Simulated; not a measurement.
**GaN: moving N off its site**

GaN, F-43m, a = 4.548 Å. This isn't the usual stable structure of the compound. The program: PBE, PAW, 420 eV, Γ-centred 6×6×6 mesh on 8 atoms, Gaussian smearing 0.05 eV; no spin polarisation.

```
Ga N
1.0
     4.54848    0.00000    0.00000
     0.00000   -4.54848    0.00000
     0.00000    0.00000   -4.54848
Ga N
4 4
Direct
  0.00000 0.00000 0.00000
  0.50000 0.50000 0.00000
  0.50000 0.00000 0.50000
  0.00000 0.50000 0.50000
  0.75000 0.75000 0.75000
  0.25000 0.25000 0.75000
  0.25000 0.75000 0.25000
  0.75000 0.25000 0.25000
```

Atom 5 (N) moves by x along the unit vector (-0.707, 0.707, 0.000), with its periodic images; all else is held. y is the free energy of the cell over the start, F the force along the path summed over the moved atoms. Symmetry makes y even in x.

```tsv
x (Å)	y (meV)	F (eV/Å)
-0.200	?	?
-0.120	119.0	2.00
-0.040	13.1	0.66
0.000	0.0	0.00
0.060	29.5	-0.99
0.080	52.6	-1.32
0.100	82.4	-1.66
0.140	162.6	-2.35
0.160	213.2	-2.71
0.180	271.1	-3.08
```

Q: Fit y = c2 x² + c4 x⁴ to the energies of the other rows, give the force constant, and predict energy and force of the missing row.

A: Least squares on the rows shown. y = 8182.5 x² + 5704.1 x⁴. The force constant is 2 c2 = 16.4 eV/Å² (for all images moving together, not for a lone atom). The force −dy/dx at the missing row is 3.46 eV/Å (computed 3.46). At x = -0.200 the fit asked for gives 336.4 meV. The run gave 336.5 meV, so the fit is 0.1 meV too low, a small miss on the scale of the series.

Cost: 10 runs of about 1.7 core-minutes in all, on Intel Xeon 6975P-C (Granite Rapids) (shared hosts).